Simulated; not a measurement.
NbB2: equation of state with PBEsol

Crystal: NbB2.

```
Nb B
1.0
     3.08600    0.00000    0.00000
    -1.54300    2.67255    0.00000
     0.00000    0.00000    3.30600
Nb B
1 2
Direct
  0.00000 0.00000 0.00000
  0.66667 0.33333 0.50000
  0.33333 0.66667 0.50000
```

```json
{"Program": "unnamed code", "Task": "equation of state", "Functional": "PBEsol", "Potentials or basis": "built-in PAW", "Cutoff": "420 eV", "Density cutoff": "1680 eV", "k mesh": "10 × 10 × 8", "Occupations": "fermi-dirac, width 0.05 eV", "Spin": "no spin polarisation"}
```

```json
{
  "Equilibrium volume": "9.10 Å³/atom",
  "Bulk modulus at fixed shape and positions": "302 GPa",
  "Pressure derivative of the bulk modulus": "4.0"
}
```

Energy against volume, from the lowest point:
```
volume (Å³/atom)  energy (meV/atom)
           8.543              35.96
           8.725              15.83
           8.907               4.10
           9.089               0.00
           9.271               2.81
           9.452              11.86
           9.634              26.57
```

All runs of the series together: 6.7 s on 2 threads of Arm Neoverse V2, on a shared host.

Caveat: the cell was scaled at fixed shape and fractional positions, which overstates the stiffness of a crystal with free parameters, most of all of layers and chains.
